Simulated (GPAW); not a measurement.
Runs of GPAW 26.7.0 on KBr. It takes space group Fm-3m (No. 225, cubic). The conventional cell has a = 6.600 Å, b = 6.600 Å, c = 6.600 Å, α = 90.00°, β = 90.00°, γ = 90.00°. Around Br (site symmetry m-3m) lie 6 K at 3.30 Å. Around K (site symmetry m-3m) lie 6 Br at 3.30 Å. 

```tsv
task	level	potentials or basis	spin	cell	k mesh	cutoff (eV)	maxiter	optimizer	fmax	max steps	convergence	gap on the mesh (eV)	pressure (GPa)	relaxed volume (Å³/atom)
relaxation of cell and atoms	revPBE	the program's PAW data sets (release 1.2.1) made for this functional, pw	off	relaxed	7 × 7 × 7	600	150	BFGS	0.05 eV/Å	60	density=1e-05 forces=0.0001	4.45	0.2	40.15
band structure	RPBE	the program's PAW data sets (release 1.2.1) made for this functional, pw	off	as given	7 × 7 × 7	600	150	-	-	-	-	4.78	2.1	-
band structure	revPBE	the program's PAW data sets (release 1.2.1) made for this functional, pw	off	as given	7 × 7 × 7	600	150	-	-	-	-	(b)	1.8	-
single point	LDA	JTH PAW 2.0, LDA, pw	off	as given	6 × 6 × 6	500	80	-	-	-	-	4.03	-1.6	-
relaxation of cell and atoms	LDA	the program's PAW data sets (release 1.2.1) made for this functional, pw	off	relaxed	7 × 7 × 7	600	150	BFGS	0.02 eV/Å	100	density=1e-05 forces=0.0001	4.32	-0.1	(a)
band structure	BLYP	PAW data sets generated in the run's folder for this functional, pw	off	as given	7 × 7 × 7	600	150	-	-	-	-	4.44	1.4	-
band structure	PBEsol	PAW data sets generated in the run's folder for this functional, pw	off	as given	7 × 7 × 7	600	150	-	-	-	-	4.29	-0.3	-
band structure	PBEsol	PAW data sets generated in the run's folder for this functional, pw	SOC, no magnetisation	as given	5 × 5 × 5	600	150	-	-	-	-	4.12	-0.3	-
```

Alike in all rows: smearing fermi-dirac 0.05 eV.

Fill in the values left out.

(a) 32.40; (b) 4.73.

Caveats: the real-space grid changes only in steps as the cell moves (some runs); an odd mesh through Γ misses points on the zone boundary, where band edges often lie (some runs); the volume moved by +12 % from the deposited cell, more than functionals usually miss (some runs); the cutoff is short for stress and forces, so pressures can be off by a GPa or more (some runs); the program truncates these outside data sets (some runs); spin-orbit coupling was added after a scalar SCF, so levels and gaps hold it while energy, forces, pressure and moments don't (some runs); this program's spin-orbit splittings come out too wide for heavy elements (some runs).

A k mesh can miss the band edges, and rows without SOC leave out spin-orbit coupling on Br.

Runs at the PBE level aren't shown here.

Wall time of the runs with 2 atoms in the input: LDA single point, 11 s; revPBE cell relaxation, 39 s; BLYP band structure, 42 s; LDA cell relaxation, 43 s; RPBE band structure, 53 s; PBEsol band structure (2 runs), 52 to 70 s each; revPBE band structure, 81 s. They ran on one thread of Arm Neoverse V1 or Arm Neoverse V2. This isn't a like-for-like benchmark. The hosts were shared with other jobs, which can slow a run.
